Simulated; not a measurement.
# AgI: the band gap up the ladder of functionals

The task here is to estimate one member of a computed series from the others.

The runs shown are made with an electronic-structure code. PAW datasets, plane waves. Spin-unpolarised throughout; all numbers are computed.

### The cell

The cell was relaxed beforehand with r2SCAN.

Space group F-43m (No. 216), cubic; conventional cell a = 6.577 Å, 35.56 Å³ an atom. Near Ag stand 4 I at 2.85 Å; near I stand 4 Ag at 2.85 Å.

The structure in full:

Space group F-43m (No. 216). a = 6.577 Å, b = 6.577 Å, c = 6.577 Å, α = 90.00°, β = 90.00°, γ = 90.00°
| atom | site | symmetry | x | y | z |
| --- | --- | --- | --- | --- | --- |
| Ag | 4d | -43m | 0.2500 | 0.7500 | 0.2500 |
| I | 4a | -43m | 0.0000 | 0.0000 | 0.0000 |

The first run:

input.yaml reads:

```yaml
crystal:
  lattice:
    - [-2.324324943, 2.324324943, 3.290752119]
    - [2.324324943, -2.324324943, 3.290752119]
    - [2.324324943, 2.324324943, -3.290752119]
  atoms:
    - { symbol: Ag, position: [0.25, 0.75, 0.5] }
    - { symbol: I, position: [0.0, 0.0, 0.0] }
kpoints:
  mp_grid: { grid: [8, 8, 8] }
  band_path:
    path:
      - [[0.0, 0.0, 0.0], [3.389422535516e-17, 1.387117112947e-17, 0.5], [0.25, 0.25, 0.25], [-8.592562620854e-18, 0.5, 4.393205908156e-17], [0.0, 0.0, 0.0], [0.5, 0.5, -0.5], [0.3747220828693, 0.6252779171307, -0.3747220828693]]
      - [[-0.3747220828693, 0.3747220828693, 0.3747220828693], [0.0, 0.0, 0.0]]
      - [[3.389422535516e-17, 1.387117112947e-17, 0.5], [-0.2494441657386, 0.2494441657386, 0.5]]
      - [[0.5, 0.5, -0.2494441657386], [0.5, 0.5, -0.5]]
    npoints: 10
hamiltonian:
  xc: pbe
scf:
  occupations: { method: fermi_dirac, width: 0.02 }
  n_extra_bands: 4
output:
  forces: true
  stress: true
  eigenvalues: true
```

Run with:

```sh
$ dft run input.yaml --threads 2 --pin off --max-ram 2211MiB --backend cpu --events-out ev --progress --plain --runs-dir out
```

Steps of the session up to this table: PBE bands along the symmetry lines; Single point with r2SCAN; Single point with HSE06; PBE+SOC; PBE0 at the same geometry; Single point with LDA; Single point with DDH-PBE0; HSE06+SOC at the same geometry; LC-ωPBE; Hartree-Fock.

One of the session's tables, all rows but one given; the rest of the session is left out.

| level | gap (eV) |
| --- | --- |
| PBE | 1.34 |
| r2SCAN | 1.82 |
| HSE06 | 2.50 |
| PBE+SOC | 1.12 |
| PBE0 | 3.16 |
| LDA | 1.06 |
| DDH-PBE0 | 2.73 |
| HSE06+SOC | 2.23 |
| LC-ωPBE | ? |
| Hartree-Fock | 8.87 |

**Question.** Estimate the row for LC-ωPBE.

**Answer.** gap (eV): 7.23. In the column «gap (eV)» it lies between PBE0 (3.16) and Hartree-Fock (8.87).

Meshes: PBE 8×8×8, r2SCAN 8×8×8, HSE06 6×6×6, PBE+SOC 8×8×8, PBE0 6×6×6, LDA 8×8×8, DDH-PBE0 6×6×6, HSE06+SOC 4×4×4, LC-ωPBE 6×6×6, Hartree-Fock 6×6×6.

PBE reaches 54 % of the HSE06 value, and r2SCAN 73 %. PBE0 lies 0.66 eV above HSE06, which differs from it by screening the long-range exchange.

Caveats from the session: Warnings in the runs' records: stress exchange threshold loose, stress scf threshold loose.

Run times: 10 timed runs behind this (inputs of 2 atoms) needed 3.4 s to 2.1 min of wall time each (median 67 s), on 2 threads of Intel Xeon 6975P-C (Granite Rapids). For example: LDA single point, 3.4 s; PBE band structure, 3.8 s; r2SCAN single point, 5.5 s; LC-wPBE single point, 57 s; HSE06 single point, 77 s; PBE0 single point, 78 s. This isn't a like-for-like benchmark. The hosts were shared, and the program was a development build.
